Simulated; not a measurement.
## ZnCl₂: zone-centre modes

All numbers below come from DFT PBE+D3(BJ), scalar-relativistic, plane waves, PAW. Settings: plane waves to 420 eV, k-mesh 6×6×2 (Γ-centred), Gaussian smearing 0.05 eV. No spin polarisation.

The undisturbed cell (relaxed at this level; it needn't be the usual structure):

```
Zn Cl
1.0
     3.68026    0.00000    0.00000
     0.00000    3.68026    0.00000
     0.00000    0.00000   10.75034
Zn Cl
2 4
Direct
  0.00000 0.00000 0.00000
  0.50000 0.50000 0.50000
  0.00000 0.50000 0.12671
  0.00000 0.50000 0.62671
  0.50000 0.00000 0.37329
  0.50000 0.00000 0.87329
```

Harmonic modes by finite displacements of 0.02 Å, without the LO–TO term.

Q: At this geometry, is the structure stable against these modes?

A: Yes: no mode is imaginary beyond 10 cm⁻¹, and only the three translations lie near zero.

Q: List the wavenumbers in cm⁻¹.

A: 0, 0, 0, 34, 34, 48, 77, 77, 85, 85, 234, 245, 253, 253, 259, 259, 277, 307.

Cost: 1 run of about 0.88 core-minutes, on Arm Neoverse V1 (shared hosts).